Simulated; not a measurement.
CH3I on the (001) surface of MoSe2, space group R3m (No. 160) (top face towards +c; held atoms: 1, 2, 3, 4), one molecule per 37.3 Å². Starting structure (upright, lowest atom H over a hollow Se-Se-Se site; the molecule's atoms stand last):

```xyz
17
Lattice="6.5654 0.0000 0.0000 -3.2827 5.6858 0.0000 0.0000 0.0000 23.8434" Properties=species:S:1:pos:R:3 pbc="T T T"
Se    3.2827    1.8953    8.0000
Se    1.6413    4.7381    8.0000
Se    0.0000    1.8953    8.0000
Se   -1.6413    4.7381    8.0000
Mo    1.6413    2.8429    9.6750
Mo    3.2827    0.0000    9.6750
Mo   -1.6413    2.8429    9.6750
Mo    0.0000    0.0000    9.6750
Se    3.2827    1.8953   11.3501
Se    1.6413    4.7381   11.3501
Se    0.0000    1.8953   11.3501
Se   -1.6413    4.7381   11.3501
C    -0.1272    2.7524   13.8599
I    -0.1272    2.7524   15.9919
H     0.7083    2.1230   13.4901
H    -1.0899    2.3434   13.4901
H     0.0000    3.7905   13.4901
```

The calculation used an electronic-structure code, DFT PBE+D3(BJ), scalar-relativistic, plane waves, PAW. Cutoff 420 eV; k points 3×3×1 on the computed 17-atom cell (Γ-centred); Gaussian smearing, width 0.05 eV; no spin polarisation. A dipole correction removes the field between periodic images along c.

E_ads is per molecule, from the clean relaxed slab and the free relaxed molecule; negative means bound; no zero-point or thermal terms, forces under 0.04 eV/Å, and the free molecule is spin-polarised where open-shell. Heights count from the highest slab atom.

Q: What does it relax to?

A: E_ads = -0.43 eV; the molecule stays whole. Final structure after 27 steps:

```
CELL_PARAMETERS angstrom
6.56537 0.00000 0.00000
-3.28269 5.68578 0.00000
0.00000 0.00000 23.84339
ATOMIC_POSITIONS crystal
Se 0.66667 0.33333 0.33552
Se 0.66667 0.83333 0.33552
Se 0.16667 0.33333 0.33552
Se 0.16667 0.83333 0.33552
Mo 0.49999 0.50010 0.40567
Mo 0.50007 0.00015 0.40600
Mo 0.00011 0.50011 0.40567
Mo 0.99991 0.99980 0.40575
Se 0.66728 0.33455 0.47597
Se 0.66697 0.83311 0.47606
Se 0.16643 0.33290 0.47596
Se 0.16612 0.83309 0.47607
C 0.31726 0.63932 0.61716
I 0.50814 0.01752 0.61996
H 0.28812 0.57465 0.66028
H 0.15172 0.58677 0.59542
H 0.42462 0.58440 0.59372
```

Each end is the local minimum that its start leads to.

The reference crystal is a form of MoSe2, which isn't its usual structure.

Wall times, where recorded: PBE+D3(BJ) single point (3 runs, 5 to 17 atoms), 3.1 to 24 s each on 4 threads; PBE+D3(BJ) cell relaxation (3 atoms), 42 s on one thread; PBE+D3(BJ) relaxation (3 runs, 12 to 17 atoms), 35 s to 11 min each on 4 threads. They ran on Arm Neoverse V1 or Arm Neoverse V2. Launch command of the longest: `dft run input.yaml --threads 4 --pin off --max-ram 10240MiB --backend cpu --events-out ev --progress --plain --runs-dir out`. Each time covers all that its run computed. The hosts were shared, and the program was a development build.
